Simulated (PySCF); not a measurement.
# Bi2Te2S (P-1) in PySCF: density of states with PBEsol

Aim: the density of states of Bi2Te2S with PBEsol.

Everything below comes from runs of PySCF 2.14.0. Logs are shortened: lines on timing, memory, paths and dates and some standing lists are left out, and cuts for length are marked.

## (1) The crystal as given

The typed cell holds 5 atoms: a = 4.442 Å, b = 4.445 Å, c = 9.558 Å, α = 79.97°, β = 78.40°, γ = 89.96°.

The cell comes from a database or a generator and needn't be the stable form of this composition.

## (2) Density of states, PBEsol

File run.py:

```python
import json
import numpy as np
from pyscf.pbc import gto, scf, dft, df

cell = gto.Cell()
cell.basis = {'Bi': 'DZVP-MOLOPT-SR-GTH-q5', 'S': 'DZVP-MOLOPT-SR-GTH-q6', 'Te': 'DZVP-MOLOPT-SR-GTH-q6'}
cell.pseudo = {'Bi': 'GTH-PBE-q5', 'S': 'GTH-PBE-q6', 'Te': 'GTH-PBE-q6'}
cell.fromfile('Bi2Te2S.xyz')
cell.ke_cutoff = 66  # hartree
cell.exp_to_discard = 0.02
cell.precision = 1e-08
cell.space_group_symmetry = True
cell.symmorphic = False
cell.max_memory = 5880  # MB
cell.verbose = 4
cell.build()

res = {}
kpts = cell.make_kpts([6, 6, 3], space_group_symmetry=True, time_reversal_symmetry=True)
cell.space_group_symmetry = False  # the mesh holds the operations; no search on the supercells of the integral code
mf = dft.KRKS(cell, kpts, xc='pbesol')
mf = mf.multigrid_numint()
mf = mf.smearing(sigma=0.00183747, method='fermi')  # hartree
mf.conv_tol = 1e-07
mf.max_cycle = 60

mf.kernel()
res.update(converged=bool(mf.converged), e_tot=mf.e_tot, nelec=cell.nelectron, nao=cell.nao, mesh=list(map(int, cell.mesh)), a=cell.lattice_vectors().tolist(), coords=cell.atom_coords().tolist(),
           mo_energy=[np.real(x).tolist() for x in mf.mo_energy], mo_occ=[np.real(x).tolist() for x in mf.mo_occ])
res.update(e_free=mf.e_free, e_zero=mf.e_zero)
res.update(kpts=kpts.kpts_scaled_ibz.tolist(), weights=kpts.weights_ibz.tolist())
res['parts'] = {k: float(np.real(v)) for k, v in mf.scf_summary.items() if np.isscalar(v)}
json.dump(res, open('results.json', 'w'))
if not mf.converged:
    raise SystemExit('SCF not converged')

print('levels (eV)')
for i, kp in enumerate(res['kpts'][:40]):
    print('k %7.4f %7.4f %7.4f  ' % tuple(kp), ' '.join('%.3f' % (x * 27.211386) for x in res['mo_energy'][i][:19]))

mf = mf.to_khf()  # unfold to the whole mesh
kpts = mf.kpts
# Mulliken populations
dm, s = np.asarray(mf.make_rdm1()), np.asarray(mf.get_ovlp())
sites = cell.aoslice_by_atom()[:, 2:]
tot = np.einsum('kij,kji->i', dm, s).real / len(kpts)
res['mulliken'] = [cell.atom_charge(i) - tot[a0:a1].sum() for i, (a0, a1) in enumerate(sites)]
print('Mulliken charges', np.round(res['mulliken'], 5))

# density of states, Gaussians of 0.15 eV
e = np.asarray(mf.mo_energy).real.reshape(1, -1) * 27.211386
ef = mf.get_fermi()
ef = np.max(ef) * 27.211386
x = np.arange(-15, 10.01, 0.1) + round(ef, 1)
dos = np.exp(-((x[:, None, None] - e) / 0.15) ** 2 / 2).sum(-1).T / (0.15 * np.sqrt(2 * np.pi) * len(kpts)) * 2
res.update(dos_e=x.tolist(), dos=dos.tolist())
for a, b in zip(x[::5], dos.T[::5]):
    print('%8.2f' % a, ' '.join('%9.4f' % y for y in b))

# density on a uniform mesh
grids = dft.gen_grid.UniformGrids(cell)
grids.mesh = [25, 25, 49]
grids.build()
ni = dft.numint.KNumInt()
rho = [ni.get_rho(cell, x, grids, kpts) for x in [dm]]
np.save('rho.npy', np.reshape(rho, (-1, *grids.mesh)))
res['done'] = True
json.dump(res, open('results.json', 'w'))
```

File Bi2Te2S.xyz:

```xyz
5
Lattice="4.4422369912 0.0000000000 0.0000000000 0.0034453553 4.4452010374 0.0000000000 1.9218398552 1.6632406048 9.2135802895" Properties=species:S:1:pos:R:3 pbc="T T T"
Bi     1.9967421216      1.6976043169      6.6769157914
Bi     4.3707800801      4.4108373253      2.5366644981
Te     2.1117698459      2.0537056458      3.2444333088
Te     4.2557523558      4.0547359964      5.9691469807
S      0.0000000000      0.0000000000      0.0000000000
```

Potentials or basis: DZVP-MOLOPT-SR/GTH-PBE (potentials made for PBE).

On the command line:

```bash
> OMP_NUM_THREADS=4 python -u run.py > log
```

The program printed:

```text
Discarded 0 diffused primitive functions, 0 contracted functions
time reversal: False
k-points in IBZ                         weights
  0:  0.000000,  0.000000,  0.000000    1/108
  1:  0.000000,  0.000000,  0.666667    2/108
  2:  0.000000,  0.500000, -0.000000    1/108
  3:  0.000000,  0.500000,  0.666667    2/108
  4:  0.000000,  0.666667, -0.000000    2/108
  5:  0.000000,  0.666667,  0.333333    2/108
[... 48 lines left out ...]
 54:  0.833333,  0.833333,  0.333333    2/108
 55:  0.833333,  0.833333,  0.666667    2/108

******** <class 'pyscf.pbc.scf.smearing.SmearingKsymAdaptedKRKS'> ********
method = SmearingKsymAdaptedKRKS
initial guess = minao
damping factor = 0
level_shift factor = 0
DIIS = <class 'pyscf.scf.diis.CDIIS'>
diis_start_cycle = 1
diis_space = 8
diis_damp = 0
SCF conv_tol = 1e-07
SCF conv_tol_grad = None
SCF max_cycles = 60
direct_scf = True
direct_scf_tol = 1e-13

******** PBC SCF flags ********
N kpts (BZ) = 108
N kpts (IBZ) = 56
Exchange divergence treatment (exxdiv) = ewald
    madelung (= occupied orbital energy shift) = 0.055792552449984045
    Total energy shift due to Ewald probe charge = -1/2 * Nelec*madelung = -0.7810957343
DF object = <pyscf.pbc.df.fft.FFTDF object>
XC functionals = pbesol
small_rho_cutoff = 0
Uniform grid, mesh = [33 33 69]
Set gradient conv threshold to 0.000316228
nelec by numeric integration = 27.999999999995367
init E= -37.0937850621897
    sigma = 0.00183747  Optimized mu = 0.180916458086  entropy = 0.128885921684
nelec by numeric integration = 27.999999999498346
    Total E(T) = -37.3908536069469  Free energy = -37.3910904309614  E0 = -37.3909720189542
cycle= 1 E= -37.3908536069469  delta_E= -0.297  |g|= 4.97  |ddm|= 29.4
    sigma = 0.00183747  Optimized mu = 0.17557023053  entropy = 0.636746187161
nelec by numeric integration = 27.99999999998835
    Total E(T) = -36.1148210069389  Free energy = -36.1159910089554  E0 = -36.1154060079471
cycle= 2 E= -36.1148210069389  delta_E= 1.28  |g|= 17.9  |ddm|= 31.6
    sigma = 0.00183747  Optimized mu = 0.142563018644  entropy = 0.0324740591134
nelec by numeric integration = 27.999999999720547
    Total E(T) = -37.4751255675788  Free energy = -37.4751852376882  E0 = -37.4751554026335
cycle= 3 E= -37.4751255675788  delta_E= -1.36  |g|= 1.91  |ddm|= 26.3
    sigma = 0.00183747  Optimized mu = 0.149140438838  entropy = 0.199847164369
nelec by numeric integration = 27.999999999452275
    Total E(T) = -37.5025313505058  Free energy = -37.5028985636749  E0 = -37.5027149570904
cycle= 4 E= -37.5025313505058  delta_E= -0.0274  |g|= 0.951  |ddm|=  7.9
    sigma = 0.00183747  Optimized mu = 0.14773538741  entropy = 0.0750026867424
nelec by numeric integration = 27.99999999961342
    Total E(T) = -37.5132186505281  Free energy = -37.5133564657149  E0 = -37.5132875581215
cycle= 5 E= -37.5132186505281  delta_E= -0.0107  |g|= 0.458  |ddm|= 4.94
    sigma = 0.00183747  Optimized mu = 0.147391081299  entropy = 0.121640157351
nelec by numeric integration = 27.999999999588972
    Total E(T) = -37.5143388873638  Free energy = -37.5145623975038  E0 = -37.5144506424338
cycle= 6 E= -37.5143388873638  delta_E= -0.00112  |g|= 0.0913  |ddm|= 1.19
    sigma = 0.00183747  Optimized mu = 0.147122162745  entropy = 0.121821595864
nelec by numeric integration = 27.99999999958652
    Total E(T) = -37.514378595402  Free energy = -37.5146024389298  E0 = -37.5144905171659
cycle= 7 E= -37.514378595402  delta_E= -3.97e-05  |g|= 0.0226  |ddm|= 0.234
    sigma = 0.00183747  Optimized mu = 0.147209369536  entropy = 0.122684296761
nelec by numeric integration = 27.99999999958631
    Total E(T) = -37.5143798942047  Free energy = -37.5146053229195  E0 = -37.5144926085621
cycle= 8 E= -37.5143798942047  delta_E= -1.3e-06  |g|= 0.00148  |ddm|= 0.0571
    sigma = 0.00183747  Optimized mu = 0.147204422246  entropy = 0.12254343131
nelec by numeric integration = 27.999999999586368
    Total E(T) = -37.514380173071  Free energy = -37.5146053429498  E0 = -37.5144927580104
cycle= 9 E= -37.514380173071  delta_E= -2.79e-07  |g|= 0.000267  |ddm|= 0.00528
    sigma = 0.00183747  Optimized mu = 0.147203135798  entropy = 0.122544431918
nelec by numeric integration = 27.99999999958637
    Total E(T) = -37.5143801721939  Free energy = -37.5146053439112  E0 = -37.5144927580525
cycle= 10 E= -37.5143801721939  delta_E= 8.77e-10  |g|= 0.000194  |ddm|= 0.000879
    sigma = 0.00183747  Optimized mu = 0.1472034664  entropy = 0.122512644473
nelec by numeric integration = 27.9999999995864
    Total E(T) = -37.5143802267852  Free energy = -37.514605340094  E0 = -37.5144927834396
Extra cycle  E= -37.5143802267852  delta_E= -5.46e-08  |g|= 0.00101  |ddm|= 0.00175
converged SCF energy = -37.5143802267852
levels (eV)
k  0.0000  0.0000  0.0000   -9.154 -8.133 -7.314 -4.927 -3.710 0.334 0.908 1.019 1.118 1.526 1.553 3.482 3.541 3.994 6.743 7.012 7.141 7.173 7.549
k  0.0000  0.0000  0.6667   -9.012 -8.539 -6.897 -4.879 -4.085 0.104 0.929 0.980 1.680 1.710 2.004 3.392 3.404 3.860 5.107 6.761 7.031 7.390 7.739
k  0.0000  0.5000 -0.0000   -8.625 -7.218 -6.724 -6.679 -5.337 -0.191 1.394 1.488 2.656 2.666 2.840 2.916 3.250 3.378 4.296 4.557 4.946 5.014 6.260
k  0.0000  0.5000  0.6667   -8.588 -7.489 -6.677 -6.323 -5.504 -0.390 1.284 2.092 2.438 2.485 2.846 3.115 3.388 3.537 4.049 4.580 4.951 5.081 5.833
k  0.0000  0.6667 -0.0000   -8.781 -7.618 -7.005 -6.021 -4.849 -0.145 0.916 1.849 1.866 2.253 2.551 3.084 3.421 3.556 4.775 5.002 5.611 5.821 6.509
k  0.0000  0.6667  0.3333   -8.664 -8.046 -6.591 -5.671 -5.363 -0.446 1.461 1.735 2.203 2.334 2.519 3.186 3.381 3.558 4.664 4.690 5.178 5.899 6.132
[... 32 lines left out ...]
k  0.8333 -0.0000 -0.0000   -9.043 -8.008 -7.222 -5.268 -4.078 0.045 0.692 1.308 1.422 1.784 2.130 3.242 3.486 3.808 6.104 6.347 6.591 6.751 7.236
k  0.8333 -0.0000  0.3333   -8.863 -8.485 -6.750 -5.102 -4.576 -0.217 1.066 1.163 1.945 2.125 2.411 2.910 3.393 3.895 4.737 6.111 6.132 7.066 7.340
Mulliken charges [ 0.23311  0.23311 -0.15266 -0.15266 -0.1609 ]
  -11.00    0.0000
  -10.50    0.0000
  -10.00    0.0000
   -9.50    0.0065
   -9.00    1.2819
   -8.50    3.4870
[... 43 lines left out ...]
   13.50    3.4836
   14.00    2.5656
```

It took 5.3 min on 4 threads of Intel Xeon Platinum 8375C at 2.90GHz (Ice Lake), shared host; peak memory 2.1 GiB.

What came out:

```yaml
Free_energy: -1020.8244 eV
Band_gap_on_the_k_mesh: 0.02 eV, indirect (least direct gap 0.51 eV)
Mulliken_charges: Bi +0.23; Te -0.15; S -0.16 e
```

States per cell in windows of 0.5 eV (zero at the valence-band top; states under -8 eV left out):
```
from (eV)  total
     -8.0   0.07
     -7.5   0.00
     -7.0   0.00
     -6.5   0.00
     -6.0   0.00
     -5.5   0.02
     -5.0   0.37
     -4.5   1.92
     -4.0   1.53
     -3.5   1.43
     -3.0   1.74
     -2.5   1.64
     -2.0   2.09
     -1.5   2.24
     -1.0   3.40
     -0.5   1.56
      0.0   0.28
      0.5   1.10
      1.0   1.38
      1.5   1.53
      2.0   1.65
      2.5   1.74
      3.0   1.25
      3.5   0.93
      4.0   0.97
      4.5   1.01
      5.0   0.63
      5.5   0.37
      6.0   0.59
      6.5   1.75
      7.0   1.60
      7.5   1.86
```

Caveat: Mulliken charges move with the basis; spin-orbit coupling is left out, which as a rule narrows the gap of such compounds by several tenths of an eV; an odd mesh through Γ misses points on the zone boundary, where band edges often lie; the basis of atomic orbitals isn't converged, which shifts pressures, moduli and gaps. A hybrid or GW would open this gap; PBEsol tends to underestimate it.
